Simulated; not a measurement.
# BaAlGe: enthalpy against pressure

BaAlGe, P-6m2, a = 4.382 Å, c = 5.174 Å. The structure is a Materials Project entry; whether it is the stable form wasn't checked. The program: PBE, PAW, 420 eV, Γ-centred 12×12×8 mesh on 3 atoms, Gaussian smearing 0.10 eV; no spin polarisation. Cell and atoms are relaxed at each pressure, and no other structure is tried, so the rows at high pressure may lie past a change of phase. y is the enthalpy over the state at zero pressure; there V0 = 28.682 Å³/atom. The pressures are the targets, met within 0.01 GPa.

| P (GPa) | y (eV/atom) |
| --- | --- |
| -3.0 | ? |
| 0.0 | 0.0000 |
| 3.0 | 0.5203 |
| 8.0 | 1.3293 |
| 15.0 | 2.3763 |
| 30.0 | 4.3842 |

**Question.** Fit y = c1 P + c2 P² + c3 P³ to the other rows, say what c1 and c2 mean, and predict the missing value.

**Answer.** Least squares on the rows shown. y = 0.17714 P − 0.0014661 P² + 1.4433×10⁻⁵ P³. Since dH/dP = V, c1 is V0: 0.17714 eV/GPa × 160.2 = 28.378 Å³ against 28.682; c2 = −V0/(2B0) gives B0 = 60 GPa, where a Birch–Murnaghan fit to the volumes of the same runs (not shown) gives 42 GPa: a cubic over this range folds the higher terms into c2. At P = -3.0 the fit asked for gives -0.5450 eV/atom. The run gave -0.5595 eV/atom, so the fit is 0.0145 eV/atom too high, 0.29 % of the span of the series, against an rms of 0.0011 eV/atom on the fitted rows. The row lies outside the fitted range. With a term in P⁴ added, a fit to the same known rows (none to spare) predicts -0.5543 eV/atom, so most of the miss is curvature that the known rows already hold.

The mesh isn't the same in all rows (12×12×8, 12×12×10).

Run times: 6 of the runs behind this (inputs of 3 atoms) took 64 s to 1.9 min of wall time each (median 76 s), on one thread (processor not recorded). For example: PBE cell relaxation, 67 s. The program was a development build.
